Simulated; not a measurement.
TiC: from pressures at one cell to lattice constants

```xyz
2
Lattice="0.0000 2.1640 2.1640 2.1640 0.0000 2.1640 2.1640 2.1640 0.0000" Properties=species:S:1:pos:R:3 pbc="T T T"
Ti    0.0000    0.0000    0.0000
C     2.1640    2.1640    2.1640
```

Conventional cell: a = 4.328 Å, b = 4.328 Å, c = 4.328 Å, α = 90.00°, β = 90.00°, γ = 90.00°. Ti (atom 1) has 6 C at 2.16 Å as nearest neighbours. C (atom 2) is surrounded by 6 Ti at 2.16 Å.

The cell is COD entry 9012564, as deposited and not checked against the literature; nothing was relaxed.

All-electron LAPW, scalar-relativistic.

Sampling and basis: a Γ-centred 16×16×16 k mesh, Fermi–Dirac smearing of 0.03 eV, basis error target 1 meV/atom, no spin polarisation.

With PBE, a Birch–Murnaghan fit over five volumes gives V0 = 10.17 Å³/atom, B0 = 250.5 GPa and B0′ = 4.02. At the listed cell (10.13 Å³/atom) the functionals give these pressures:

```tsv
functional	P (GPa)
PBE	0.84
LDA	-11.98
PBEsol	-6.20
r²SCAN	-0.06
```

Question: Taking the stiffness at this cell, B = B0 + B0′P = 253.8 GPa, to hold for all functionals, estimate each one's zero-pressure volume for this shape.

Answer: Murnaghan's form from the cell, V0 = V (1 − B0′P/B)^(−1/B0′), gives LDA 9.71, PBEsol 9.90, r²SCAN 10.13 Å³/atom, against 10.17 for PBE; in length, LDA -1.5 %, PBEsol -0.9 %, r²SCAN -0.1 % from PBE. Each functional's own stiffness differs, by 20 to 30 % at times, and the shifts of volume are uncertain by as much.

Question: A second LDA run at V/V(cell) = 1.04 gives -20.4 GPa. Use both LDA points to improve its estimate.

Answer: The mean modulus over that step is −ΔP/Δln V = 214 GPa. A Murnaghan curve with the same B0′ through both points has B0 = 280 GPa and V0 = 9.67 Å³/atom, which replaces the first estimate of 9.71.

Question: A second r²SCAN run at V/V(cell) = 1.04 gives -9.57 GPa. Use both r²SCAN points to improve its estimate.

Answer: The mean modulus over that step is −ΔP/Δln V = 243 GPa. A Murnaghan curve with the same B0′ through both points has B0 = 262 GPa and V0 = 10.13 Å³/atom, which confirms the first estimate of 10.13.

Run times: 17 timed runs behind this (inputs of 2 atoms) took 5.6 to 15 s of wall time each (median 12 s), on one thread of various AMD EPYC and Intel Xeon processors (where recorded). Launch command of the longest: `dft run input.yaml --threads 1 --pin off --max-ram 3072MiB --backend cpu --events-out ev --progress --plain --runs-dir out`. Some hosts were shared with other jobs. The program was a development build.
